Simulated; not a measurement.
**BiSI: levels at named points**

Aim: the gap, band edges and levels at named points of BiSI.

Method: DFT PBE+D3(BJ), scalar-relativistic, plane waves, PAW.

That is the level of the relaxation; later steps name their own.

2 further runs of the same task are left out: 2 set aside as unsound or not needed.

**1. The structure to begin with**

The structure is orthorhombic, space group Pnma (No. 62). The conventional cell has a = 8.463 Å, b = 4.158 Å, c = 10.199 Å, α = 90.00°, β = 90.00°, γ = 90.00°. Bi (site symmetry m) is surrounded by 4 S at 2.62 to 3.73 Å and 4 I at 3.22 to 3.68 Å. Around S (site symmetry m) lie 3 Bi at 2.62 to 2.75 Å. Around I (site symmetry m) lie 4 Bi at 3.22 to 3.68 Å.

Structure file:

```
CELL_PARAMETERS angstrom
8.46250 0.00000 0.00000
0.00000 4.15754 0.00000
0.00000 0.00000 10.19902
ATOMIC_POSITIONS crystal
Bi 0.13734 0.25000 0.87708
Bi 0.86266 0.75000 0.12292
Bi 0.63734 0.25000 0.62292
Bi 0.36266 0.75000 0.37708
S 0.83926 0.25000 0.94768
S 0.16074 0.75000 0.05232
S 0.33926 0.25000 0.55232
S 0.66074 0.75000 0.44768
I 0.50778 0.25000 0.16843
I 0.49222 0.75000 0.83157
I 0.00778 0.25000 0.33157
I 0.99222 0.75000 0.66843
```

This cell was relaxed beforehand with the same method: volume 29.90 Å³/atom, gap on the mesh 1.74 eV.

**2. Band edges over the whole zone**

input.yaml reads:

```yaml
crystal:
  lattice:
    - [8.4625035567, 0.0, 0.0]
    - [0.0, 4.1575442148, 0.0]
    - [0.0, 0.0, 10.1990207262]
  atoms:
    - { symbol: Bi, position: [0.1373433145, 0.25, 0.8770779626] }
    - { symbol: Bi, position: [0.8626566855, 0.75, 0.1229220374] }
    - { symbol: Bi, position: [0.6373433145, 0.25, 0.6229220374] }
    - { symbol: Bi, position: [0.3626566855, 0.75, 0.3770779626] }
    - { symbol: S, position: [0.8392616836, 0.25, 0.9476826992] }
    - { symbol: S, position: [0.1607383164, 0.75, 0.0523173008] }
    - { symbol: S, position: [0.3392616836, 0.25, 0.5523173008] }
    - { symbol: S, position: [0.6607383164, 0.75, 0.4476826992] }
    - { symbol: I, position: [0.5077848608, 0.25, 0.1684319375] }
    - { symbol: I, position: [0.4922151392, 0.75, 0.8315680625] }
    - { symbol: I, position: [1.0077848608, 0.25, 0.3315680625] }
    - { symbol: I, position: [-0.0077848608, 0.75, 0.6684319375] }
basis:
  ecutwfc: 420
kpoints:
  mp_grid: { grid: [4, 8, 4] }
  band_path: { path: [VBM, CBM], npoints: 2 }
hamiltonian:
  xc: pbe
  dispersion: d3bj
scf:
  occupations: { method: gaussian, width: 0.02 }
output:
  forces: true
  stress: true
  eigenvalues: true
```

Command:

```sh
$ dft run input.yaml --threads 8 --pin off --max-ram 22528MiB --backend cpu --events-out ev --progress --plain --runs-dir out
```

Standard output, shortened:

```text
Warning: RAYON_NUM_THREADS=8 ignored (pool sized by the plan → 8); use --threads N
[...]
Pseudopotentials: kind: paw
Pseudopotential: Bi, paw, valence charge 15, recommended cutoff 420 eV (normal), Bi.paw
Pseudopotential: S, paw, valence charge 6, recommended cutoff 420 eV (normal), S.paw
Pseudopotential: I, paw, valence charge 17, recommended cutoff 420 eV (normal), I.paw
Functional definition: PBE
[...]
Crystal: 12 atoms, lattice volume = 358.835 Å³
Basis set: ecut = 420 eV, 6967 PW (Γ), exchange–correlation on 120×60×144 points (8 copies of the dense FFT grid, shifted against one another)
Bands: 92, of which v1, the nominal top of the filled ones, is band 76 counted from 1 (75 counted from 0)
Symmetry: 8 space group operations
Space group: Pnma (ITA 62), of the structure as read, at distance tolerance 7.1e-5 Å
k-points: 45 of 128
[...]
SCF iter   1: F=—  HF=-83255.326592 eV  |F-HF|=—  |Δ(HF+E_count)|=         —  Δρ=1.15e-3  dr2=2.69e-3  ethr=1.77e-3  ⟨swp⟩=7.5  Hψ=17773  notcnv=0  defer=79
[...]
SCF iter   6: F=-83255.326598 eV  HF=-83255.326598 eV  |F-HF|=1.62e-8  |Δ(HF+E_count)|=   1.02e-8  Δρ=3.77e-6  dr2=7.31e-8  ethr=6.58e-11  ⟨swp⟩=12.7  Hψ=25097  notcnv=0
[...]
NSCF: frozen V_eff on 64 k-points
NSCF: frozen V_eff on 64 k-points
NSCF: frozen V_eff on 64 k-points
NSCF: frozen V_eff on 64 k-points
NSCF: frozen V_eff on 46 k-points
NSCF: frozen V_eff on 1 k-points
NSCF: frozen V_eff on 64 k-points
NSCF: frozen V_eff on 9 k-points
NSCF: frozen V_eff on 41 k-points
NSCF: frozen V_eff on 16 k-points
NSCF: frozen V_eff on 20 k-points
NSCF: frozen V_eff on 16 k-points
NSCF: frozen V_eff on 28 k-points
NSCF: frozen V_eff on 20 k-points
NSCF: frozen V_eff on 7 k-points
NSCF: frozen V_eff on 3 k-points
SCF converged after 6 iterations
Free energy (F): -83255.326598 eV
[...]
E sigma→0 (E₀):  -83255.326598 eV
Fermi energy:    8.260437 eV
[...]
--- Forces (eV/Å), atoms counted from 1 ---
  atom   1  Bi     0.00415939     0.00000000     0.00149681
  atom   2  Bi    -0.00415939     0.00000000    -0.00149681
  atom   3  Bi     0.00415939     0.00000000    -0.00149681
  atom   4  Bi    -0.00415939     0.00000000     0.00149681
  atom   5  S     -0.00382130     0.00000000    -0.00171676
  atom   6  S      0.00382130     0.00000000     0.00171676
  atom   7  S     -0.00382130     0.00000000     0.00171676
  atom   8  S      0.00382130     0.00000000    -0.00171676
[...]
--- Stress (GPa, compression-positive) ---
       -0.013887       0.000000       0.000000
        0.000000      -0.013497       0.000000
        0.000000       0.000000      -0.018284
  P = ⅓ Tr σ = -0.0152 GPa (-0.152 kbar)
--- Band table (eV; the first three rows and the last of 45) ---
[...]
```

It took 61 s on 8 threads of Arm Neoverse V2, shared host; peak memory 2.2 GiB.

**3. The run at PBE+D3(BJ) on the hybrid's mesh**

input.yaml: that of step 2 with these lines changed.

```diff
@@ -21,4 +21,16 @@
 kpoints:
-  mp_grid: { grid: [4, 8, 4] }
-  band_path: { path: [VBM, CBM], npoints: 2 }
+  mp_grid: { grid: [2, 4, 2] }
+  band_path:
+    path:
+      - [0.0, 0.0, 0.0]
+      - [0.5, 0.0, 0.0]
+      - [0.5, 0.5, 0.0]
+      - [0.0, 0.5, 0.0]
+      - [0.0, 0.0, 0.5]
+      - [0.5, 0.0, 0.5]
+      - [0.5, 0.5, 0.5]
+      - [0.0, 0.5, 0.5]
+      - [0.0, 0.0, 0.442708]
+      - [0.268229, 0.0, 0.424479]
+    npoints: 1
 hamiltonian:
@@ -28,2 +40,3 @@
   occupations: { method: gaussian, width: 0.02 }
+  n_extra_bands: 9
 output:
```

Command:

```sh
$ dft run input.yaml --threads 8 --pin off --max-ram 22528MiB --backend cpu --events-out ev --progress --plain --runs-dir out
```

Standard output:

```text
Warning: RAYON_NUM_THREADS=8 ignored (pool sized by the plan → 8); use --threads N
scf.n_extra_bands = 9 over 76 filled bands (N_el = 152.0): the run solves 85 bands
Engine: dft, aarch64-unknown-linux-gnu
[... 5 set-up lines as earlier in the session ...]
  parameter kappa = 0.804
  parameter beta = 0.06672455060314922
  exchange = pbe_x(kappa = kappa, mu = beta*pi^2/3)
  correlation = pbe_c(beta = beta)
Crystal: 12 atoms, lattice volume = 358.835 Å³
Basis set: ecut = 420 eV, 6967 PW (Γ), exchange–correlation on 120×60×144 points (8 copies of the dense FFT grid, shifted against one another)
Bands: 85, of which v1, the nominal top of the filled ones, is band 76 counted from 1 (75 counted from 0)
[... 2 set-up lines as earlier in the session ...]
k-points: 12 of 16
Non-local potential: Bi, projectors of the file, l = 0: 2, l = 1: 2, l = 2: 2, l = 3: 2
Non-local potential: S, projectors of the file, l = 0: 2, l = 1: 2, l = 2: 2
Non-local potential: I, projectors of the file, l = 0: 2, l = 1: 2, l = 2: 2, l = 3: 2
PAW form: soft (Blöchl's): semilocal exchange-correlation on the pseudo side does not see the compensation charge
PAW one-centre angular grid: Bi, 590 points (default); XC on 64 Gauss nodes
PAW one-centre angular grid: S, 110 points (default); XC on 64 Gauss nodes
PAW one-centre angular grid: I, 590 points (default); XC on 64 Gauss nodes
Initial density: superposition of atomic densities (neutral atoms: chi_scale 0, normalization atom), corrected by the library's trained network
Initial wavefunctions: pseudopotential atomic-orbital guess
Functional: x = pbe(κ = 0.804, μ = 0.2195149727645171), c = pbe(β = 0.06672455060314922)
SCF iter   1: F=—  HF=-83255.305215 eV  |F-HF|=—  |Δ(HF+E_count)|=         —  Δρ=1.11e-3  dr2=2.70e-3  ethr=1.77e-3  ⟨swp⟩=7.2  Hψ=4383  notcnv=0
preconditioner: auto → Resta (q_TF=auto, 2.364 Å⁻¹)  ε∞=5.3  [insulator: Δε(μ)=1.793 eV  Ē_g=7.978 eV  σ=0.020 eV  W_gap=1.00  n_scr=78 (ndim 8)  ℏωp=16.6 eV  f_vac=0.001  D(μ)=0.00/eV (n_scr^D=0)  ε∞_Penn≈5.3]
SCF iter   2: F=—  HF=-83255.303638 eV  |F-HF|=—  |Δ(HF+E_count)|=   1.58e-3  Δρ=6.66e-4  dr2=9.41e-4  ethr=1.77e-6  ⟨swp⟩=3.3  Hψ=2701  notcnv=0  defer=13
SCF iter   3: F=—  HF=-83255.305094 eV  |F-HF|=—  |Δ(HF+E_count)|=   1.46e-3  Δρ=2.17e-4  dr2=1.81e-4  ethr=6.19e-7  ⟨swp⟩=2.0  Hψ=1907  notcnv=0  defer=13
SCF iter   4: F=—  HF=-83255.305192 eV  |F-HF|=—  |Δ(HF+E_count)|=   9.76e-5  Δρ=8.12e-5  dr2=2.62e-5  ethr=1.19e-7  ⟨swp⟩=2.0  Hψ=1381  notcnv=0  defer=13
SCF iter   5: F=—  HF=-83255.305094 eV  |F-HF|=—  |Δ(HF+E_count)|=   9.81e-5  Δρ=2.56e-5  dr2=3.54e-6  ethr=1.72e-8  ⟨swp⟩=2.0  Hψ=1907  notcnv=0  defer=13
SCF iter   6: F=—  HF=-83255.305094 eV  |F-HF|=—  |Δ(HF+E_count)|=   6.24e-7  Δρ=6.79e-6  dr2=2.28e-7  ethr=2.33e-9  ⟨swp⟩=2.0  Hψ=1907  notcnv=0  defer=13
SCF iter   7: F=-83255.305094 eV  HF=-83255.305094 eV  |F-HF|=1.91e-8  |Δ(HF+E_count)|=   8.52e-8  Δρ=2.51e-6  dr2=2.86e-8  ethr=6.58e-11  ⟨swp⟩=10.2  Hψ=4742  notcnv=0
SCF 1 converged in 7 iterations: F = -83255.305094 eV  dr2 = 2.86e-8
NSCF: frozen V_eff on 10 k-points
SCF converged after 7 iterations
Free energy (F): -83255.305094 eV
Harris-Foulkes:  -83255.305094 eV  (|F-HF|=1.91e-8)
Internal energy: -83255.305094 eV  (E = F + TS)
E sigma→0 (E₀):  -83255.305094 eV
Fermi energy:    8.285675 eV
--- Per-component energies (eV) ---
  E_band       = -1890.068974
  E_kinetic    = 2384.849953
  E_local      = -14286.971854  (includes V_loc(G=0)·N_el)
  E_nonlocal   = 2000.117899
  E_hartree    = 6141.356363
  E_xc         = -1507.295418
  E_vxc        = -1442.189409  (∫ρ·V_xc dr)
  E_paw        = -64316.874337  (= ΣΔE_a)
  E_vpaw       = -2828.597005  (= ΣTr[D̂ρ^β])
  E_aug_tail   = -0.001741  (compensation charges beyond the density's cutoff)
  E_ewald      = -13665.922445
  E_disp       = -4.563513  (pairwise vdW)
  E_smearing   = -0.000000  (= −TS)
  E_closure    = -0.000000  (closes the sum)
  Σ components = -83255.305094   (vs F -83255.305094, Δ=0.00e0)
--- Forces (eV/Å), atoms counted from 1 ---
  atom   1  Bi     0.00338671     0.00000000    -0.00467599
  atom   2  Bi    -0.00338671     0.00000000     0.00467599
  atom   3  Bi     0.00338671     0.00000000     0.00467599
  atom   4  Bi    -0.00338671     0.00000000    -0.00467599
  atom   5  S     -0.00459222     0.00000000    -0.00478588
  atom   6  S      0.00459222     0.00000000     0.00478588
  atom   7  S     -0.00459222    -0.00000000     0.00478588
  atom   8  S      0.00459222     0.00000000    -0.00478588
  atom   9  I      0.00284022     0.00000000     0.01800125
  atom  10  I     -0.00284022     0.00000000    -0.01800125
  atom  11  I      0.00284022     0.00000000    -0.01800125
  atom  12  I     -0.00284022     0.00000000     0.01800125
  max |Σ_I F_I| component: 2.60e-18 eV/Å
--- Stress (GPa, compression-positive) ---
       -0.071887       0.000000       0.000000
        0.000000       0.039193       0.000000
        0.000000       0.000000       0.037366
  P = ⅓ Tr σ = 0.0016 GPa (0.016 kbar)
--- Band table (eV; the first three rows and the last of 12) ---
  k-point 0: bands = ["-36.5419", "-36.5419", "-36.5418", "-36.5418", "-36.5403", "-36.5403", "-36.5399", "-36.5399", "-36.4890", "-36.4889", "-36.4885", "-36.4885", "-36.4590", "-36.4589", "-36.4587", "-36.4587", "-36.4497", "-36.4497", "-36.4495", "-36.4495", "-15.1795", "-15.1785", "-15.1742", "-15.1739", "-15.1667", "-15.1666", "-15.1659", "-15.1656", "-15.1645", "-15.1632", "-15.1476", "-15.1476", "-15.1329", "-15.1323", "-15.1313", "-15.1309", "-15.1261", "-15.1251", "-15.1090", "-15.1088", "-6.3516", "-6.0357", "-4.7313", "-4.3631", "-4.3123", "-4.2591", "-4.1489", "-4.1199", "-2.4547", "-2.1000", "-1.0843", "-0.4819", "3.3961", "3.8445", "4.2601", "4.5354", "4.5643", "4.6210", "4.8147", "4.9837", "5.8355", "5.9042", "5.9777", "6.0758", "6.0988", "6.2320", "6.2804", "6.3589", "6.4309", "6.5404", "6.5791", "6.6953", "6.8286", "6.8658", "7.0110", "7.0372", "9.4332", "9.5604", "9.9167", "10.0452", "10.1052", "10.5268", "10.5984", "10.6398", "10.6448"]
  k-point 1: bands = ["-36.5419", "-36.5419", "-36.5418", "-36.5418", "-36.5403", "-36.5403", "-36.5399", "-36.5399", "-36.4890", "-36.4890", "-36.4885", "-36.4885", "-36.4590", "-36.4590", "-36.4587", "-36.4587", "-36.4497", "-36.4497", "-36.4495", "-36.4495", "-15.1791", "-15.1791", "-15.1740", "-15.1740", "-15.1667", "-15.1667", "-15.1657", "-15.1657", "-15.1639", "-15.1639", "-15.1476", "-15.1476", "-15.1326", "-15.1326", "-15.1311", "-15.1311", "-15.1256", "-15.1256", "-15.1089", "-15.1089", "-6.2095", "-6.2095", "-4.6147", "-4.6147", "-4.2448", "-4.2448", "-4.0533", "-4.0533", "-2.3736", "-2.3736", "-0.7350", "-0.7350", "3.5849", "3.5849", "4.4245", "4.4245", "4.8290", "4.8290", "4.8700", "4.8700", "5.6225", "5.6225", "5.8688", "5.8688", "5.9080", "5.9080", "6.4219", "6.4219", "6.4305", "6.4305", "6.8641", "6.8641", "6.9434", "6.9434", "7.3913", "7.3913", "9.2385", "9.2385", "9.8621", "9.8621", "10.0658", "10.0658", "10.6180", "10.6180", "11.2170"]
  k-point 2: bands = ["-36.5417", "-36.5417", "-36.5416", "-36.5416", "-36.5403", "-36.5403", "-36.5401", "-36.5400", "-36.4889", "-36.4888", "-36.4886", "-36.4885", "-36.4590", "-36.4590", "-36.4588", "-36.4588", "-36.4495", "-36.4495", "-36.4493", "-36.4493", "-15.1805", "-15.1803", "-15.1771", "-15.1768", "-15.1651", "-15.1647", "-15.1630", "-15.1627", "-15.1591", "-15.1582", "-15.1470", "-15.1468", "-15.1377", "-15.1369", "-15.1315", "-15.1313", "-15.1184", "-15.1178", "-15.1123", "-15.1117", "-5.9304", "-5.6338", "-4.4445", "-4.1848", "-4.1651", "-4.0549", "-4.0357", "-4.0046", "-2.7539", "-2.5687", "-1.3904", "-1.0303", "3.4316", "3.4343", "3.6207", "3.6962", "3.9312", "4.3921", "4.8366", "4.8419", "5.0267", "5.1245", "5.1455", "5.4815", "5.7465", "5.8138", "5.8513", "6.3572", "6.4935", "6.5829", "6.7868", "6.8295", "6.9544", "7.1637", "7.2500", "7.2653", "9.7281", "10.1228", "10.1293", "10.1487", "10.3282", "10.3625", "10.6911", "10.7092", "11.4270"]
  k-point 11: bands = ["-36.5414", "-36.5414", "-36.5414", "-36.5414", "-36.5403", "-36.5403", "-36.5403", "-36.5403", "-36.4887", "-36.4887", "-36.4887", "-36.4887", "-36.4590", "-36.4590", "-36.4590", "-36.4590", "-36.4492", "-36.4492", "-36.4492", "-36.4492", "-15.1866", "-15.1866", "-15.1866", "-15.1866", "-15.1582", "-15.1582", "-15.1582", "-15.1582", "-15.1498", "-15.1498", "-15.1498", "-15.1498", "-15.1358", "-15.1358", "-15.1358", "-15.1358", "-15.1114", "-15.1114", "-15.1114", "-15.1114", "-4.7255", "-4.7255", "-4.7255", "-4.7255", "-3.9871", "-3.9871", "-3.9871", "-3.9871", "-2.3133", "-2.3133", "-2.3133", "-2.3133", "3.2158", "3.2158", "3.2158", "3.2158", "4.2955", "4.2955", "4.2955", "4.2955", "4.8988", "4.8988", "4.8988", "4.8988", "5.7756", "5.7756", "5.7756", "5.7756", "6.3981", "6.3981", "6.3981", "6.3981", "6.9470", "6.9470", "6.9470", "6.9470", "10.0804", "10.0804", "10.0804", "10.0804", "10.8714", "10.8714", "10.8714", "10.8714", "11.7891"]
```

Run time: 4.1 s. Hardware: 8 threads of Arm Neoverse V2, shared host; peak memory 1.6 GiB.

Levels at named points, in eV from the top of the last band filled by count:

```
  point  band 74  band 75  band 76  band 77  band 78  band 79
      Γ    -0.54    -0.40    -0.37     2.03     2.15     2.51
      X    -0.30    -0.09    -0.09     2.23     2.23     2.42
      S    -0.62    -0.62    -0.62     2.97     2.97     2.97
      Y    -0.72    -0.66    -0.66     2.35     2.35     3.21
      Z    -0.46    -0.02    -0.02     1.83     1.83     2.46
      U    -0.20    -0.17    -0.17     1.77     1.77     2.52
      R    -0.46    -0.46    -0.46     2.67     2.67     2.67
      T    -0.63    -0.10    -0.10     2.22     2.22     2.52
   top*    -0.43    -0.06     0.00     1.79     1.90     2.40
bottom*    -0.35    -0.12    -0.03     1.69     1.80     2.49
```

* Points where the relaxation's level has its edges, typed into the path; another level's edges can lie beside them.

(Part 1 of 2 ends here.)
